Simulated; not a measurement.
## Two structures of NbRh under several functionals

Plane-wave DFT with scalar-relativistic PAW potentials (420 eV, r2SCAN 500 eV). Each structure was relaxed within its symmetry at each level.
A. P4/mmm, 2 atoms in the computed cell, a = 2.849 Å, c = 3.851 Å; sites (symmetry × multiplicity) Nb 4/mmm × 1, Rh 4/mmm × 1
B. Pmma, 4 atoms in the computed cell, a = 4.572 Å, b = 2.813 Å, c = 4.891 Å; sites (symmetry × multiplicity) Nb mm2 × 2, Rh mm2 × 2
(cells at r2SCAN)

Problem. Does the choice of functional change which is lower?

Solution.
```csv
level,E(B) − E(A) (meV/atom),V(A) (Å³/atom),V(B) (Å³/atom)
r2SCAN,23.7,15.63,15.73
PBE,20.6,15.87,15.95
```

No: at every level A is lower; the difference varies by 3 meV/atom between levels.

Timing: 4 timed runs behind this (inputs of 2 to 4 atoms) needed 1.7 to 5.7 min of wall time each, on one thread of various AMD EPYC, Arm Neoverse and Intel Xeon processors. The hosts were shared, and the program was a development build.
